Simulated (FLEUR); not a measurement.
# Sn2Pt (Fm-3m) in FLEUR: further runs, part 2 of 2

FLEUR MaX-R8.1 (later development tree).

### 5 Equation of state, r2SCAN, 22.10 Å³/atom

Changes to inp.xml since step 4:

```diff
@@ -27,3 +27,3 @@
       <xi:include xmlns:xi="http://www.w3.org/2001/XInclude" href="sym.xml"> </xi:include>
-      <bulkLattice scale="0.9864848297">
+      <bulkLattice scale="1.0000000000">
          <bravaisMatrix>
```

Command:

```sh
inpgen -f crystal.txt -profile fastHighL
# inp.xml edited to the form shown
fleur_MPI
```

Run time: 2.2 min. Hardware: 1 thread of Arm Neoverse V1, shared host; peak memory 0.1 GiB.

It converged, with:

- Free energy: -838204.0420 eV
- Band gap on the k mesh: none (metal or under the smearing width)
- Valence electrons inside the program's atomic spheres: Pt 17.02; Sn 18.87 (radii Pt 2.6, Sn 2.12 bohr)

Caveat: the meta-GGA is that of a development version, with a GGA for the radial functions and cores and without core tails.

### 6 Equation of state, r2SCAN, 22.99 Å³/atom (volume scaled by 1.04)

Changes to inp.xml since step 5:

```diff
@@ -27,3 +27,3 @@
       <xi:include xmlns:xi="http://www.w3.org/2001/XInclude" href="sym.xml"> </xi:include>
-      <bulkLattice scale="1.0000000000">
+      <bulkLattice scale="1.0131594038">
          <bravaisMatrix>
```

Potentials or basis: all-electron, FLAPW.

Command:

```sh
inpgen -f crystal.txt -profile fastHighL
# inp.xml edited to the form shown
fleur_MPI
```

Wall time 2 min (1 thread of Arm Neoverse V1, shared host); peak memory 0.1 GiB.

Results (log left out):

```yaml
Free_energy: -838204.0583 eV
Band_gap_on_the_k_mesh: none (metal or under the smearing width)
Valence_electrons_inside_the_program's_atomic_spheres: Pt 16.95; Sn 18.85 (radii Pt 2.6, Sn 2.12 bohr)
```

Caveat: the meta-GGA is that of a development version, with a GGA for the radial functions and cores and without core tails.

### 7 Equation of state, r2SCAN, 23.43 Å³/atom (volume scaled by 1.06)

Changes to inp.xml since step 6:

```diff
@@ -27,3 +27,3 @@
       <xi:include xmlns:xi="http://www.w3.org/2001/XInclude" href="sym.xml"> </xi:include>
-      <bulkLattice scale="1.0131594038">
+      <bulkLattice scale="1.0196128224">
          <bravaisMatrix>
```

Command:

```sh
inpgen -f crystal.txt -profile fastHighL
# inp.xml edited to the form shown
fleur_MPI
```

Wall time 2.2 min (1 thread of Arm Neoverse V1, shared host); peak memory 0.1 GiB.

It converged, with:

- Free energy: -838204.0406 eV
- Band gap on the k mesh: none (metal or under the smearing width)
- Valence electrons inside the program's atomic spheres: Pt 16.92; Sn 18.84 (radii Pt 2.6, Sn 2.12 bohr)

Caveat: the meta-GGA is that of a development version, with a GGA for the radial functions and cores and without core tails.

### 8 Equation of state, r2SCAN

No new run: the results of the series are fitted here.

What came out:

```yaml
Equilibrium_volume: 22.73 Å³/atom
Bulk_modulus: 108 GPa
```

Energy against volume, from the lowest point:
```tsv
volume (Å³/atom)	energy (meV/atom)
20.776	66.87
21.218	38.02
22.102	5.42
22.986	0.00
23.428	5.87
```

Caveat: the meta-GGA is that of a development version, with a GGA for the radial functions and cores and without core tails. Spin-orbit coupling is left out, which matters for the levels of Pt.

### 9 Band structure, r2SCAN, spin-orbit coupling, no magnetisation

Changes to inp.xml since step 7:

```diff
@@ -6,3 +6,3 @@
    <calculationSetup>
-      <cutoffs Kmax="4.62" Gmax="14.3" GmaxXC="14.3" numbands="0"/>
+      <cutoffs Kmax="4.47" Gmax="13.9" GmaxXC="13.9" numbands="150"/>
       <scfLoop itmax="80" minDistance="0.0001" maxIterBroyd="30" imix="Anderson" alpha="0.05" precondParam="0.0" spinf="2.0" sdNocoIR="T"/>
@@ -14,3 +14,3 @@
       <magnetism jspins="1"/>
-      <soc l_soc="F" theta="0.0" phi="0.0" spav="F"/>
+      <soc l_soc="T" theta="0.0" phi="0.0" spav="F"/>
       <expertModes spex="0" secvar="F"/>
@@ -27,3 +27,3 @@
       <xi:include xmlns:xi="http://www.w3.org/2001/XInclude" href="sym.xml"> </xi:include>
-      <bulkLattice scale="1.0196128224">
+      <bulkLattice scale="1.0">
          <bravaisMatrix>
@@ -37,3 +37,3 @@
       <species name="Platinum (Pt)" element="Pt" atomicNumber="78">
-         <mtSphere radius="2.6" gridPoints="879" logIncrement="0.015"/>
+         <mtSphere radius="2.66" gridPoints="879" logIncrement="0.015"/>
          <atomicCutoffs lmax="10" lnonsphr="10"/>
@@ -54,3 +54,3 @@
       <species name="Tin (Sn)" element="Sn" atomicNumber="50">
-         <mtSphere radius="2.12" gridPoints="725" logIncrement="0.018"/>
+         <mtSphere radius="2.19" gridPoints="725" logIncrement="0.018"/>
          <atomicCutoffs lmax="9" lnonsphr="9"/>
```

Contents of crystal.txt:

```
Sn2Pt
&input cartesian=F /
0.0000000000  3.2125000000  3.2125000000
3.2125000000  0.0000000000  3.2125000000
3.2125000000  3.2125000000  0.0000000000
1.8897261246
1.0 1.0 1.0

3
78 0.0000000000  0.0000000000  0.0000000000
50 0.7500000000  0.7500000000  0.7500000000
50 0.2500000000  0.2500000000  0.2500000000

&soc 0.0 0.0 /
&kpt div1=5 div2=5 div3=5 gamma=T /
```

Changes to inp.xml (bands) since step 2:

```diff
@@ -6,3 +6,3 @@
    <calculationSetup>
-      <cutoffs Kmax="4.47" Gmax="13.9" GmaxXC="13.9" numbands="0"/>
+      <cutoffs Kmax="4.47" Gmax="13.9" GmaxXC="13.9" numbands="150"/>
       <scfLoop itmax="80" minDistance="0.0001" maxIterBroyd="30" imix="Anderson" alpha="0.05" precondParam="0.0" spinf="2.0" sdNocoIR="T"/>
@@ -14,3 +14,3 @@
       <magnetism jspins="1"/>
-      <soc l_soc="F" theta="0.0" phi="0.0" spav="F"/>
+      <soc l_soc="T" theta="0.0" phi="0.0" spav="F"/>
       <expertModes spex="0" secvar="F"/>
```

Potentials or basis: all-electron, FLAPW.

Command:

```sh
inpgen -f crystal.txt -profile fastHighL
# inp.xml edited to the form shown
fleur_MPI
fleur_MPI   # second run, on inp.xml (bands)
```

What it wrote:

```text
Welcome to FLEUR        (www.flapw.de)
      MaX-Release 8.1          (www.max-centre.eu)
 func_ids         498         497         498         497
 MetaGGA potential functional detected - V_tau will be computed
 Auxiliary Potential for radial basis: exchange=         117  correlation=         130
The functional 'Re-regularized SCAN exchange by Furness et al' is an exchange functional, it belongs to the 'MGGA' family and is defined in the reference(s):
[1] J. W. Furness, A. D. Kaplan, J. Ning, J. P. Perdew, and J. Sun.,  J. Phys. Chem. Lett. 11, 8208-8215 (2020)
[2] J. W. Furness, A. D. Kaplan, J. Ning, J. P. Perdew, and J. Sun.,  J. Phys. Chem. Lett. 11, 9248-9248 (2020)
The functional 'Re-regularized SCAN correlation by Furness et al' is a correlation functional, it belongs to the 'MGGA' family and is defined in the reference(s):
[1] J. W. Furness, A. D. Kaplan, J. Ning, J. P. Perdew, and J. Sun.,  J. Phys. Chem. Lett. 11, 8208-8215 (2020)
[2] J. W. Furness, A. D. Kaplan, J. Ning, J. P. Perdew, and J. Sun.,  J. Phys. Chem. Lett. 11, 9248-9248 (2020)
 Using same functional for VXC and EXC
[... 39 lines left out ...]
 Using same functional for VXC and EXC
 Iteration:     3   Distance:      36.00473557 me/bohr^3
The functional 'Hammer, Hansen, and Norskov' is an exchange functional, it belongs to the 'GGA' family and is defined in the reference(s):
[1] B. Hammer, L. B. Hansen, and J. K. Nørskov.,  Phys. Rev. B 59, 7413 (1999)
[... 75 lines left out ...]
The functional 'Hammer, Hansen, and Norskov' is an exchange functional, it belongs to the 'GGA' family and is defined in the reference(s):
[1] B. Hammer, L. B. Hansen, and J. K. Nørskov.,  Phys. Rev. B 59, 7413 (1999)
The functional 'Perdew, Burke & Ernzerhof' is a correlation functional, it belongs to the 'GGA' family and is defined in the reference(s):
[1] J. P. Perdew, K. Burke, and M. Ernzerhof.,  Phys. Rev. Lett. 77, 3865 (1996)
[2] J. P. Perdew, K. Burke, and M. Ernzerhof.,  Phys. Rev. Lett. 78, 1396 (1997)
 Using same functional for VXC and EXC
 Iteration:    15   Distance:       0.00028527 me/bohr^3
The functional 'Hammer, Hansen, and Norskov' is an exchange functional, it belongs to the 'GGA' family and is defined in the reference(s):
[1] B. Hammer, L. B. Hansen, and J. K. Nørskov.,  Phys. Rev. B 59, 7413 (1999)
The functional 'Perdew, Burke & Ernzerhof' is a correlation functional, it belongs to the 'GGA' family and is defined in the reference(s):
[1] J. P. Perdew, K. Burke, and M. Ernzerhof.,  Phys. Rev. Lett. 77, 3865 (1996)
[2] J. P. Perdew, K. Burke, and M. Ernzerhof.,  Phys. Rev. Lett. 78, 1396 (1997)
 Using same functional for VXC and EXC
 Iteration:    16   Distance:       0.00007251 me/bohr^3

 ********************************************************************
 Run finished successfully
 Stop message:
   all done
 ********************************************************************
```

Wall time 6.2 min (1 thread of Arm Neoverse V1, shared host); peak memory 0.19 GiB.

What came out:

| Item | Value |
| --- | --- |
| Free energy | -838205.7883 eV |
| Band gap along the path | none (metal or under the smearing width) |
| Valence electrons inside the program's atomic spheres | Pt 17.24; Sn 19.07 (radii Pt 2.66, Sn 2.19 bohr) |

Levels at the corners of the path, in eV from the Fermi level:
| point | band 59 | band 60 | band 61 | band 62 | band 63 | band 64 | band 65 | band 66 |
| --- | --- | --- | --- | --- | --- | --- | --- | --- |
| Γ | 1.79 | 1.79 | 2.36 | 2.36 | 2.36 | 2.36 | 2.39 | 2.39 |
| X | -3.75 | -3.75 | -3.73 | -3.73 | -0.62 | -0.62 | 2.10 | 2.10 |
| W | -3.63 | -3.63 | -2.50 | -2.50 | 2.16 | 2.16 | 2.25 | 2.25 |
| K | -3.19 | -3.19 | -2.57 | -2.57 | 0.29 | 0.29 | 3.66 | 3.66 |
| Γ | 1.79 | 1.79 | 2.36 | 2.36 | 2.36 | 2.36 | 2.39 | 2.39 |
| L | -1.23 | -1.23 | -0.59 | -0.59 | 0.83 | 0.83 | 1.01 | 1.01 |
| U | -3.19 | -3.19 | -2.57 | -2.57 | 0.29 | 0.29 | 3.66 | 3.66 |
| W | -3.63 | -3.63 | -2.50 | -2.50 | 2.16 | 2.16 | 2.25 | 2.25 |
| L | -1.23 | -1.23 | -0.59 | -0.59 | 0.83 | 0.83 | 1.01 | 1.01 |
| K | -3.19 | -3.19 | -2.57 | -2.57 | 0.29 | 0.29 | 3.66 | 3.66 |
| U | -3.19 | -3.19 | -2.57 | -2.57 | 0.29 | 0.29 | 3.66 | 3.66 |
| X | -3.75 | -3.75 | -3.73 | -3.73 | -0.62 | -0.62 | 2.10 | 2.10 |

Core levels (eV from the Fermi level):
| atom | levels |
| --- | --- |
| 1 Pt | 1s1/2 -78315.6, 2s1/2 -13745.2, 2p1/2 -13170.9, 2p3/2 -11441.7, 3s1/2 -3226.5, 3p1/2 -2969.4, 3p3/2 -2589.3, 4s1/2 -691.5, 3d3/2 -2162.4, 3d5/2 -2080.5, 4p1/2 -582.5, 4p3/2 -492.0, 4d3/2 -313.8, 4d5/2 -296.9, 4f5/2 -69.3, 4f7/2 -65.9 |
| 2 Sn | 1s1/2 -28993.3, 2s1/2 -4372.4, 2p1/2 -4083.3, 2p3/2 -3852.7, 3s1/2 -840.7, 3p1/2 -723.3, 3p3/2 -681.2, 3d3/2 -474.2, 3d5/2 -465.5 |
| 3 Sn | 1s1/2 -28993.3, 2s1/2 -4372.4, 2p1/2 -4083.3, 2p3/2 -3852.7, 3s1/2 -840.7, 3p1/2 -723.3, 3p3/2 -681.2, 3d3/2 -474.2, 3d5/2 -465.5 |

Caveat: spin-orbit coupling is added in second variation on a limited number of bands; the meta-GGA is that of a development version, with a GGA for the radial functions and cores and without core tails.
